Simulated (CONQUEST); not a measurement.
GaSb:

```
CELL_PARAMETERS angstrom
4.32608 0.00000 0.00000
0.00000 4.32608 0.00000
0.00000 0.00000 6.11800
ATOMIC_POSITIONS crystal
Sb 0.00000 0.50000 0.25000
Sb 0.50000 0.00000 0.75000
Ga 0.00000 0.00000 0.00000
Ga 0.50000 0.50000 0.50000
```

Base run:

```yaml
Program: CONQUEST 1.3
Functional: PBE
Potentials_or_basis: PseudoDojo NC PBE, SZ, grid cutoff 120 Ha
k_mesh: 6 × 6 × 5
Occupations: fermi-dirac, width 0.05 eV
Spin: no spin polarisation
```

Its results: band gap on the k mesh 0.27 eV; pressure 5.6 GPa.

Task: The run is repeated on the same cell with these changes: potentials or basis from PseudoDojo NC PBE, SZ, grid cutoff 120 Ha to PseudoDojo NC PBE, DZP, grid cutoff 120 Ha. What comes out?

Result: Band gap on the k mesh none (metal or under the smearing width); pressure 2.5 GPa.

Caveats: the basis of atomic orbitals isn't converged, which shifts pressures, moduli and gaps; the run breaks the cell's symmetry a little; the atomic basis is small (some runs); spin-orbit coupling is left out, which moves the levels of the heavy elements (some runs); an odd mesh through Γ misses points on the zone boundary, where band edges often lie (some runs).

Of two timed runs behind this (PBE single point), the shorter took 16 s of wall time and the longer 48 s, on one thread of Intel Xeon 6975P-C (Granite Rapids). Launch command: `Conquest`. The hosts were shared with other jobs, which can slow a run.
